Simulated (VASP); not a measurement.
Here is a VASP 6.6.1 calculation.

File INCAR:

```
SYSTEM = TiAs
ALGO = Fast
EDIFF = 1E-6
ENCUT = 520
GGA = PE
ISIF = 2
ISMEAR = 0
LASPH = .TRUE.
LCHARG = .FALSE.
LREAL = .FALSE.
LWAVE = .FALSE.
NELM = 60
PREC = Accurate
SIGMA = 0.03
```

File KPOINTS:

```
k-points
0
G
  8 8 5
  0 0 0
```

The input POSCAR:

```
TiAs
1.0
    3.6801875022      0.0000000000      0.0000000000
   -1.8400937511      3.1871358676      0.0000000000
    0.0000000000      0.0000000000      6.0236670400
As Ti
2 2
Direct
    0.3333333333      0.6666666667      0.2500000000
    0.6666666667      0.3333333333      0.7500000000
    0.0000000000      0.0000000000      0.0000000000
    0.0000000000      0.0000000000      0.5000000000
```

Potentials or basis: VASP PAW PBE potentials, release 64 (As, Ti_sv).

Command:

```sh
$ cat potpaw_PBE.64/As/POTCAR potpaw_PBE.64/Ti_sv/POTCAR > POTCAR
$ mpirun -np 1 vasp_std > vasp.out
```

Task: Predict the band gap on the k mesh.

Result: None (metal or under the smearing width).

Task: What does it give for the pressure?

Result: 1.2 GPa.

Stress tensor (GPa, compression positive):
```
0.70 0.00 0.00
0.00 0.70 0.00
0.00 0.00 2.35
```

Time and hardware: the PBE single point behind this (4 atoms in its input) needed 73 s of wall time on one MPI rank of Intel Xeon 6975P-C (Granite Rapids). The host was shared, so the time is rough.
